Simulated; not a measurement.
TaF3:

```
Ta F
1.0
     3.90120    0.00000    0.00000
     0.00000    3.90120    0.00000
     0.00000    0.00000    3.90120
Ta F
1 3
Direct
  0.00000 0.00000 0.00000
  0.00000 0.00000 0.50000
  0.00000 0.50000 0.00000
  0.50000 0.00000 0.00000
```

Below is the output of the program for this cell. Logs are shortened: lines on timing, memory, paths and dates and some standing lists are left out, and cuts for length are marked.

```text
Warning: RAYON_NUM_THREADS=2 ignored (pool sized by the plan → 2); use --threads N
scf.n_extra_bands = 10 over 17 filled bands (N_el = 34.0): the run solves 27 bands
Engine: dft, aarch64-unknown-linux-gnu
Pseudopotentials: kind: paw
Pseudopotential: Ta, paw, valence charge 13, recommended cutoff 420 eV (normal), Ta.paw
Pseudopotential: F, paw, valence charge 7, recommended cutoff 420 eV (normal), F.paw
Functional definition: PBE
  parameter kappa = 0.804
  parameter beta = 0.06672455060314922
  exchange = pbe_x(kappa = kappa, mu = beta*pi^2/3)
  correlation = pbe_c(beta = beta)
Crystal: 4 atoms, lattice volume = 59.374 Å³
Basis set: ecut = 420 eV, 1189 PW (Γ), exchange–correlation on 54×54×54 points (8 copies of the dense FFT grid, shifted against one another)
Bands: 27, of which v1, the nominal top of the filled ones, is band 17 counted from 1 (16 counted from 0)
Symmetry: 48 space group operations
Space group: Pm-3m (ITA 221), of the structure as read, at distance tolerance 3.9e-5 Å
k-points: 20 of 343
Non-local potential: Ta, projectors of the file, l = 0: 3, l = 1: 2, l = 2: 2, l = 3: 1
Non-local potential: F, projectors of the file, l = 0: 2, l = 1: 2, l = 2: 1
PAW form: soft (Blöchl's): semilocal exchange-correlation on the pseudo side does not see the compensation charge
PAW one-centre angular grid: Ta, 590 points (default); XC on 64 Gauss nodes
PAW one-centre angular grid: F, 110 points (default); XC on 64 Gauss nodes
Initial density: superposition of atomic densities (neutral atoms: chi_scale 0, normalization atom), corrected by the library's trained network
Initial wavefunctions: pseudopotential atomic-orbital guess
Functional: x = pbe(κ = 0.804, μ = 0.2195149727645171), c = pbe(β = 0.06672455060314922)
SCF iter   1: F=—  HF=-12357.793342 eV  |F-HF|=—  |Δ(HF+E_count)|=         —  Δρ=2.80e-3  dr2=4.95e-3  ethr=1.77e-3  ⟨swp⟩=6.0  Hψ=2589  notcnv=0  defer=12
preconditioner: auto → LDOS  [metal: Δε(μ)=0.029 eV  Ē_g=14.803 eV  σ=0.050 eV  W_gap=0.14  n_scr=18 (ndim 8)  ℏωp=21.6 eV  f_vac=0.260  D(μ)=4.33/eV (n_scr^D=56)  β→1.0]
SCF iter   2: F=—  HF=-12357.793697 eV  |F-HF|=—  |Δ(HF+E_count)|=   3.55e-4  Δρ=1.27e-3  dr2=1.26e-3  ethr=1.45e-5  ⟨swp⟩=2.1  Hψ=858  notcnv=0  defer=58
SCF iter   3: F=—  HF=-12357.793521 eV  |F-HF|=—  |Δ(HF+E_count)|=   1.76e-4  Δρ=9.73e-4  dr2=4.32e-4  ethr=3.71e-6  ⟨swp⟩=2.9  Hψ=851  notcnv=0  defer=58
SCF iter   4: F=—  HF=-12357.793425 eV  |F-HF|=—  |Δ(HF+E_count)|=   9.59e-5  Δρ=1.90e-4  dr2=1.56e-5  ethr=1.27e-6  ⟨swp⟩=2.1  Hψ=698  notcnv=0  defer=58
SCF iter   5: F=—  HF=-12357.791708 eV  |F-HF|=—  |Δ(HF+E_count)|=   1.72e-3  Δρ=5.66e-5  dr2=7.38e-7  ethr=4.58e-8  ⟨swp⟩=2.0  Hψ=842  notcnv=0  defer=58
SCF iter   6: F=-12357.791709 eV  HF=-12357.791709 eV  |F-HF|=6.62e-9  |Δ(HF+E_count)|=   4.36e-7  Δρ=7.71e-6  dr2=2.20e-8  ethr=2.94e-10  ⟨swp⟩=12.5  Hψ=3736  notcnv=0
SCF 1 converged in 6 iterations: F = -12357.791709 eV  dr2 = 2.20e-8
  greatest PAW one-centre occupation: 0.999 electrons in one spin orbital (limit 2), on the Ta atom at site 0 (counted from 0), in its partial waves of l = 0
NSCF: frozen V_eff on 86 k-points
SCF converged after 6 iterations
Free energy (F): -12357.791709 eV
Harris-Foulkes:  -12357.791709 eV  (|F-HF|=6.62e-9)
Internal energy: -12357.758680 eV  (E = F + TS)
E sigma→0 (E₀):  -12357.775194 eV
Entropy (-TS):   -0.033029 eV (-8.257 meV/atom)
Fermi energy:    10.258222 eV
--- Per-component energies (eV) ---
  E_band       = -370.538749
  E_kinetic    = 998.525988
  E_local      = -3353.154826  (includes V_loc(G=0)·N_el)
  E_nonlocal   = 237.632916
  E_hartree    = 1285.999270
  E_xc         = -458.091779
  E_vxc        = -511.160459  (∫ρ·V_xc dr)
  E_paw        = -9001.253059  (= ΣΔE_a)
  E_vpaw       = -314.389933  (= ΣTr[D̂ρ^β])
  E_aug_tail   = 0.005990  (compensation charges beyond the density's cutoff)
  E_ewald      = -2067.423180
  E_smearing   = -0.033029  (= −TS)
  E_closure    = 0.000000  (closes the sum)
  Σ components = -12357.791709   (vs F -12357.791709, Δ=0.00e0)
--- Forces (eV/Å), atoms counted from 1 ---
  atom   1  Ta    -0.00000000     0.00000000    -0.00000000
  atom   2  F      0.00000000     0.00000000     0.00000000
  atom   3  F      0.00000000    -0.00000000    -0.00000000
  atom   4  F     -0.00000000    -0.00000000     0.00000000
  max |Σ_I F_I| component: 2.76e-29 eV/Å
--- Stress (GPa, compression-positive) ---
       25.708232       0.000000      -0.000000
        0.000000      25.708232       0.000000
        0.000000       0.000000      25.708232
  P = ⅓ Tr σ = 25.7082 GPa (257.082 kbar)
--- Band table (eV; the first three rows and the last of 20) ---
  k-point 0: bands = ["-59.8726", "-26.7470", "-26.7470", "-26.7470", "-18.8512", "-18.5517", "-18.5517", "0.0680", "0.0680", "0.0680", "0.9804", "0.9804", "0.9804", "1.0329", "1.0329", "1.0329", "9.0255", "9.0255", "9.0255", "9.7543", "12.8994", "12.8994", "18.8647", "18.8647", "19.2578", "19.6397", "19.6397"]
  k-point 1: bands = ["-59.8723", "-26.8240", "-26.7458", "-26.7458", "-18.7943", "-18.5504", "-18.3799", "-0.3068", "0.0757", "0.0757", "0.7281", "0.8639", "0.8639", "0.9552", "1.0196", "1.0196", "9.0417", "9.3244", "9.3244", "10.0617", "12.9242", "13.4312", "17.4227", "19.0368", "19.2804", "19.7392", "19.7392"]
  k-point 2: bands = ["-59.8717", "-26.9877", "-26.7432", "-26.7432", "-18.7558", "-18.5476", "-17.8923", "-1.4027", "0.1021", "0.1021", "0.4438", "0.5841", "0.5841", "0.8970", "1.0210", "1.0210", "9.0785", "9.9978", "9.9978", "10.8472", "12.9776", "14.0386", "16.3144", "19.4612", "19.8380", "20.0963", "20.0963"]
  k-point 19: bands = ["-59.8683", "-27.0980", "-27.0975", "-27.0975", "-17.4643", "-17.4478", "-17.4478", "-2.2839", "-2.2839", "-2.2348", "-1.0580", "-1.0385", "-1.0385", "1.5860", "1.5860", "1.6035", "11.8477", "11.8923", "11.8923", "14.0536", "16.5960", "17.2197", "17.2197", "17.7511", "17.7511", "19.2390", "19.2390"]
```

Write the input and the command behind it.

Band structure with PBE, no spin polarisation. The files as run (others can give the same):

input.yaml
```yaml
crystal:
  lattice:
    - [3.9012, 0.0, 0.0]
    - [0.0, 3.9012, 0.0]
    - [0.0, 0.0, 3.9012]
  atoms:
    - { symbol: Ta, position: [0.0, 0.0, 0.0] }
    - { symbol: F, position: [0.0, 0.0, 0.5] }
    - { symbol: F, position: [0.0, 0.5, 0.0] }
    - { symbol: F, position: [0.5, 0.0, 0.0] }
hamiltonian:
  xc: pbe
  pseudopotentials: { kind: paw }
kpoints:
  mp_grid: { grid: [7, 7, 7] }
  band_path:
    path:
      - [[0.0, 0.0, 0.0], [0.0, 0.5, 0.0], [0.5, 0.5, 0.0], [0.0, 0.0, 0.0], [0.5, 0.5, 0.5], [0.0, 0.5, 0.0]]
      - [[0.5, 0.5, 0.0], [0.5, 0.5, 0.5]]
    npoints: 14
scf:
  occupations: { method: fermi_dirac, width: 0.05 }
  n_extra_bands: 10
output:
  forces: true
  stress: true
  eigenvalues: true
  fatbands: false
  write_density: true
  write_potential: true
  elf: true
  volumetric_format: npy
```

Potentials or basis: built-in PAW.
Run with:
```bash
$ dft run input.yaml --threads 2 --pin off --max-ram 5632MiB --backend cpu --events-out ev --progress --plain --runs-dir out
```

Caveat: the pressure holds a Pulay correction of +0.6 GPa for the finite cutoff; spin-orbit coupling is left out, which moves the levels of the heavy elements.

The PBE band structure behind this (4 atoms in its input) needed 4.4 s of wall time on 2 threads of Arm Neoverse N1, with a peak memory of 0.33 GiB. The host was shared, so the time is rough. The program was a development build.
